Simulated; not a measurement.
# SnSe2 (P-3m1): further runs, part 2 of 2

The steps go on from the part before.

### 4 Band structure, LDA, spin-orbit coupling, no magnetisation

File input.yaml:

```yaml
crystal:
  lattice:
    - [3.811, 0.0, 0.0]
    - [-1.9055, 3.3004228138, 0.0]
    - [0.0, 0.0, 6.136]
  atoms:
    - { symbol: Sn, position: [0.0, 0.0, 0.0] }
    - { symbol: Se, position: [0.6666666667, 0.3333333333, 0.751] }
    - { symbol: Se, position: [0.3333333333, 0.6666666667, 0.249] }
hamiltonian:
  xc: lda
  pseudopotentials: { kind: paw_fr }
magnetization:
  noncollinear: true
  spin_orbit: true
kpoints:
  mp_grid: { grid: [8, 8, 5] }
  band_path:
    path:
      - [[0.0, 0.0, 0.0], [0.5, 0.0, 0.0], [0.3333333333, 0.3333333333, 0.0], [0.0, 0.0, 0.0], [0.0, 0.0, 0.5], [0.5, 0.0, 0.5], [0.3333333333, 0.3333333333, 0.5], [0.0, 0.0, 0.5]]
      - [[0.5, 0.0, 0.5], [0.5, 0.0, 0.0]]
      - [[0.3333333333, 0.3333333333, 0.0], [0.3333333333, 0.3333333333, 0.5]]
    npoints: 14
scf:
  occupations: { method: fermi_dirac, width: 0.05 }
  n_extra_bands: 7
output:
  forces: true
  stress: true
  eigenvalues: true
  fatbands: true
```

Potentials or basis: built-in PAW.

Run with:

```console
$ dft run input.yaml --threads 2 --pin off --max-ram 5120MiB --backend cpu --events-out ev --progress --plain --runs-dir out
```

The program printed:

```text
Warning: RAYON_NUM_THREADS=2 ignored (pool sized by the plan → 2); use --threads N
scf.n_extra_bands = 7 over 46 filled bands (N_el = 46.0): the run solves 53 bands
Engine: dft, x86_64-unknown-linux-gnu
Pseudopotentials: kind: paw_fr
Pseudopotential: Sn, paw_fr, valence charge 14, recommended cutoff 420 eV (normal), Sn.paw#standard-fr
Pseudopotential: Se, paw_fr, valence charge 16, recommended cutoff 420 eV (normal), Se.paw#standard-fr
Functional definition: SPW92
  exchange = slater_x
  correlation = pw_c
non-collinear run that drives no moment, with spin-orbit: no starting moment large enough to seed its density (crystal.atoms[].spin), no starting occupations that ask for one, no magnetisation constraint and no magnetic field, so the semilocal B_xc is pinned to zero
Crystal: 3 atoms, lattice volume = 77.178 Å³
Basis set: ecut = 420 eV, 1485 PW (Γ)
Bands: 53, of which v1, the nominal top of the filled ones, is band 46 counted from 1 (45 counted from 0)
Symmetry: 12 space group operations + 12 with time reversal
Magnetic group: BNS 164.86 (UNI 1316), of the structure as read, at distance tolerance 4.3e-5 Å
k-points: 40 of 320
Projection manifold: j_resolved (fully-relativistic pseudo-atomic orbitals)
Non-local potential: Sn, projectors of the file, l = 0: 2, l = 1: 4, l = 2: 4, l = 3: 4
Non-local potential: Se, projectors of the file, l = 0: 2, l = 1: 4, l = 2: 6, l = 3: 2
PAW form: soft (Blöchl's): semilocal exchange-correlation on the pseudo side does not see the compensation charge
PAW frozen core: Sn, regenerated for the run's functional, and the local potential with it (the file was generated under x = pbe(κ = 0.804, μ = 0.2195149727645171), c = pbe(β = 0.06672455060314922))
PAW frozen core: Se, regenerated for the run's functional, and the local potential with it (the file was generated under x = pbe(κ = 0.804, μ = 0.2195149727645171), c = pbe(β = 0.06672455060314922))
[... 29 lines left out ...]
Entropy (-TS):   -0.000092 eV (-0.031 meV/atom)
Fermi energy:    8.208184 eV
--- Per-component energies (eV) ---
  E_band       = -874.750791
  E_kinetic    = 428.894819
  E_local      = -6124.577911  (includes V_loc(G=0)·N_el)
  E_nonlocal   = -1204.316802
  E_hartree    = 3128.181446
  E_xc         = -585.951949
  E_vxc        = -295.425065  (∫ρ·V_xc dr)
  E_paw        = -7656.269369  (= ΣΔE_a)
  E_vpaw       = 64.311997  (= ΣTr[D̂ρ^β])
  E_aug_tail   = -0.001254  (compensation charges beyond the density's cutoff)
  E_ewald      = -4640.194622
  E_core_change = 4.879761  (= ΣΔE_core)
  E_smearing   = -0.000092  (= −TS)
  E_closure    = 0.000000  (closes the sum)
  Σ components = -16649.355973   (vs F -16649.355973, Δ=0.00e0)
--- Forces (eV/Å), atoms counted from 1 ---
  atom   1  Sn    -0.00000000     0.00000000     0.00000000
  atom   2  Se    -0.00000000    -0.00000000    -0.47935348
  atom   3  Se     0.00000000     0.00000000     0.47935348
  max |Σ_I F_I| component: 2.31e-18 eV/Å
--- Stress (GPa, compression-positive) ---
        0.286812       0.000000      -0.000000
        0.000000       0.286812       0.000000
       -0.000000       0.000000       1.914977
  P = ⅓ Tr σ = 0.8295 GPa (8.295 kbar)
--- Band table (eV; the first three rows and the last of 40) ---
  k-point 0: bands = ["-39.7036", "-39.7036", "-39.7035", "-39.7035", "-39.6705", "-39.6705", "-39.6700", "-39.6700", "-38.8139", "-38.8139", "-38.8139", "-38.8139", "-38.7860", "-38.7860", "-38.7855", "-38.7855", "-38.7709", "-38.7709", "-38.7705", "-38.7705", "-13.9300", "-13.9300", "-13.9090", "-13.9090", "-12.9036", "-12.9036", "-12.8722", "-12.8722", "-12.8586", "-12.8586", "-6.2382", "-6.2382", "-4.4616", "-4.4616", "1.6532", "1.6532", "6.8585", "6.8585", "7.2870", "7.2870", "7.2892", "7.2892", "7.5716", "7.5716", "7.8711", "7.8711", "8.7051", "8.7051", "10.5771", "10.5771", "12.1459", "12.1459", "12.5783"]
  k-point 1: bands = ["-39.7036", "-39.7036", "-39.7035", "-39.7035", "-39.6704", "-39.6704", "-39.6701", "-39.6701", "-38.8139", "-38.8139", "-38.8139", "-38.8139", "-38.7859", "-38.7859", "-38.7855", "-38.7855", "-38.7709", "-38.7709", "-38.7706", "-38.7706", "-13.9300", "-13.9300", "-13.9090", "-13.9090", "-12.9036", "-12.9036", "-12.8722", "-12.8722", "-12.8586", "-12.8586", "-6.1854", "-6.1854", "-4.5749", "-4.5749", "1.9239", "1.9239", "6.6745", "6.6745", "7.0985", "7.0985", "7.2485", "7.2485", "7.3465", "7.3465", "7.6343", "7.6343", "9.4274", "9.4274", "10.5799", "10.5799", "12.0543", "12.0543", "12.4770"]
  k-point 2: bands = ["-39.7036", "-39.7036", "-39.7035", "-39.7035", "-39.6704", "-39.6704", "-39.6702", "-39.6702", "-38.8139", "-38.8139", "-38.8139", "-38.8139", "-38.7858", "-38.7858", "-38.7856", "-38.7856", "-38.7708", "-38.7708", "-38.7706", "-38.7706", "-13.9300", "-13.9300", "-13.9090", "-13.9090", "-12.9036", "-12.9036", "-12.8723", "-12.8723", "-12.8585", "-12.8585", "-6.0849", "-6.0849", "-4.7679", "-4.7679", "2.4543", "2.4543", "5.8454", "5.8454", "6.8813", "6.8813", "7.2024", "7.2024", "7.4294", "7.4294", "7.7171", "7.7171", "10.0482", "10.0482", "10.5474", "10.5474", "11.9130", "11.9130", "12.3219"]
  k-point 39: bands = ["-39.7033", "-39.7033", "-39.7033", "-39.7033", "-39.6702", "-39.6702", "-39.6702", "-39.6702", "-38.8135", "-38.8135", "-38.8135", "-38.8135", "-38.7858", "-38.7858", "-38.7857", "-38.7857", "-38.7706", "-38.7706", "-38.7706", "-38.7706", "-13.9255", "-13.9255", "-13.9164", "-13.9164", "-12.9063", "-12.9063", "-12.8897", "-12.8897", "-12.8411", "-12.8411", "-4.2268", "-4.2268", "-4.0321", "-4.0321", "0.3164", "0.3164", "3.3863", "3.3863", "3.7478", "3.7478", "4.4491", "4.4491", "7.1476", "7.1476", "7.4437", "7.4437", "9.9848", "9.9848", "12.4640", "12.4640", "12.7610", "12.7610", "13.9874"]
```

Run time: 79 s. Hardware: 2 threads of Intel Xeon Platinum 8259CL at 2.50GHz (Skylake/Cascade Lake), shared host; peak memory 0.89 GiB.

Results:

| Property | Result |
| --- | --- |
| Free energy | -16649.3560 eV |
| Pressure | 0.8 GPa |
| Largest force | 0.479 eV/Å |
| Band gap on the k mesh | 0.62 eV, indirect (least direct gap 0.83 eV) |
| Band gap along the path | 0.56 eV, indirect (least direct gap 0.83 eV) |

Forces in eV/Å, atoms in the order of the input:
```
Sn   0.000  0.000  0.000
Se   0.000  0.000 -0.479
Se   0.000  0.000  0.479
```

Levels at the corners of the path, in eV from the valence-band top:
| point | band 42 | band 43 | band 44 | band 45 | band 46 | band 47 | band 48 | band 49 | band 50 | band 51 |
| --- | --- | --- | --- | --- | --- | --- | --- | --- | --- | --- |
| Γ | -0.61 | -0.32 | -0.32 | -0.02 | -0.02 | 0.81 | 0.81 | 2.68 | 2.68 | 4.25 |
| M | -2.71 | -1.34 | -1.34 | -0.37 | -0.37 | 0.99 | 0.99 | 3.54 | 3.54 | 5.26 |
| K | -3.45 | -1.66 | -1.66 | -1.60 | -1.60 | 1.21 | 1.21 | 6.34 | 6.34 | 6.55 |
| Γ | -0.61 | -0.32 | -0.32 | -0.02 | -0.02 | 0.81 | 0.81 | 2.68 | 2.68 | 4.25 |
| A | -0.70 | -0.45 | -0.45 | -0.17 | -0.17 | 2.25 | 2.25 | 2.63 | 2.63 | 3.99 |
| L | -2.05 | -1.02 | -1.02 | -0.71 | -0.71 | 0.68 | 0.68 | 4.02 | 4.02 | 4.63 |
| H | -3.84 | -0.49 | -0.49 | -0.40 | -0.40 | 2.37 | 2.37 | 4.41 | 4.41 | 4.61 |
| A | -0.70 | -0.45 | -0.45 | -0.17 | -0.17 | 2.25 | 2.25 | 2.63 | 2.63 | 3.99 |
| L | -2.05 | -1.02 | -1.02 | -0.71 | -0.71 | 0.68 | 0.68 | 4.02 | 4.02 | 4.63 |
| M | -2.71 | -1.34 | -1.34 | -0.37 | -0.37 | 0.99 | 0.99 | 3.54 | 3.54 | 5.26 |
| K | -3.45 | -1.66 | -1.66 | -1.60 | -1.60 | 1.21 | 1.21 | 6.34 | 6.34 | 6.55 |
| H | -3.84 | -0.49 | -0.49 | -0.40 | -0.40 | 2.37 | 2.37 | 4.41 | 4.41 | 4.61 |

Caveat: the k mesh misses the band edges, so the gap on the mesh is wider than the one along the path; the PAW data sets come from PBE, with cores solved anew for the run's functional, which leaves a small shift of forces and pressure.

### 5 Overview

```csv
level,potentials or basis,spin,cutoff (eV),gap on the mesh (eV),pressure (GPa),largest force (eV/Å)
PBE,built-in PAW earlier set,off,640,0.81,5.5,0.79
PBEsol,PseudoDojo stringent (PBEsol files),off,1415,0.74,2.6,0.61
LDA,built-in PAW,"SOC, no magnetisation",420,0.62,0.8,0.48
```

Alike in all rows: task band structure; cell as given; k mesh 8 × 8 × 5; smearing fermi-dirac 0.05 eV.

Caveats: the k mesh misses the band edges, so the gap on the mesh is wider than the one along the path; spin-orbit coupling is left out, which moves the levels of the heavy elements (some runs); this functional lacks dispersion, which binds the layers, so the pressure and a relaxed spacing across them are unreliable (some runs); the PAW data sets come from PBE, with cores solved anew for the run's functional, which leaves a small shift of forces and pressure (some runs).

Total energies depend on the potentials used, so only differences within one code and one set of settings carry meaning.
